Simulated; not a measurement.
## Calculated ¹⁷O NMR of the central transition for NaPH₃NO₃

Cell: a Materials Project structure (computed, not necessarily an observed phase), atoms as given.

Space group P6_3 (No. 173); a = 5.8063, c = 6.1411 Å, γ = 120.00°.

```
site  Wyckoff  site symmetry       x       y       z
  Na       2a            3..  0.0000  0.0000  0.9993
   H       6c              1  0.4918  0.6468  0.6625
   P       2b            3..  0.3333  0.6667  0.3076
   N       2b            3..  0.3333  0.6667  0.6018
   O       6c              1  0.1480  0.7731  0.2500
```

One atom of each set is listed.

Level of theory: DFT, PBE, plane waves and PAW, scalar-relativistic, 420 eV cutoff, Γ-centred 5×5×4 k-points, Fermi–Dirac smearing 0.02 eV.

¹⁷O has I = 5/2 and Q = -25.58 mb (Pyykkö 2018); at 9.4 T its Larmor frequency is ν₀ = 54.3 MHz. Only the quadrupole interaction is simulated: positions count from each site's isotropic chemical shift, and J coupling is left out, as are shift anisotropy and dipolar coupling, which fast spinning averages.

Question: Simulate the second-order pattern (fast magic-angle spinning, Gaussian broadening 0.2 kHz) of site O (1 P at 1.53 Å; also 1 H at 1.78 Å, 2 Na at 2.44 Å).

Answer: The calculation gives C_Q = -5.07 MHz and η = 0.10, so ν_Q = 0.760 MHz and the centre of gravity lies at -52.5 ppm (-2.85 kHz).

offset (kHz), height and a bar:
```
   -7.407          0 
   -7.182          1 
   -6.957          6 ##
   -6.732          6 ##
   -6.507          6 ##
   -6.282          7 ##
   -6.057          7 ##
   -5.832          7 ##
   -5.606          7 ##
   -5.381          7 ##
   -5.156          8 ##
   -4.931          8 ##
   -4.706         22 #######
   -4.481         65 ###################
   -4.256         90 ###########################
   -4.031         67 ####################
   -3.806         54 ################
   -3.581         49 ###############
   -3.355         47 ##############
   -3.130         46 ##############
   -2.905         45 ##############
   -2.680         46 ##############
   -2.455         47 ##############
   -2.230         49 ###############
   -2.005         53 ################
   -1.780         59 ##################
   -1.555         70 #####################
   -1.329        100 ##############################
   -1.104         97 #############################
   -0.879         55 ################
   -0.654          5 #
   -0.429          0
```

At O V_zz points along its bond to P (within 2°).

Run time: the run behind this (18 atoms in its input) took 14 s of wall time on one thread of Intel Xeon Platinum 8488C (Sapphire Rapids). The command was `dft run input.yaml --threads 1 --pin off --max-ram 2560MiB --backend cpu --events-out ev --progress --plain --runs-dir out`. The host was shared, and the program was a development build.
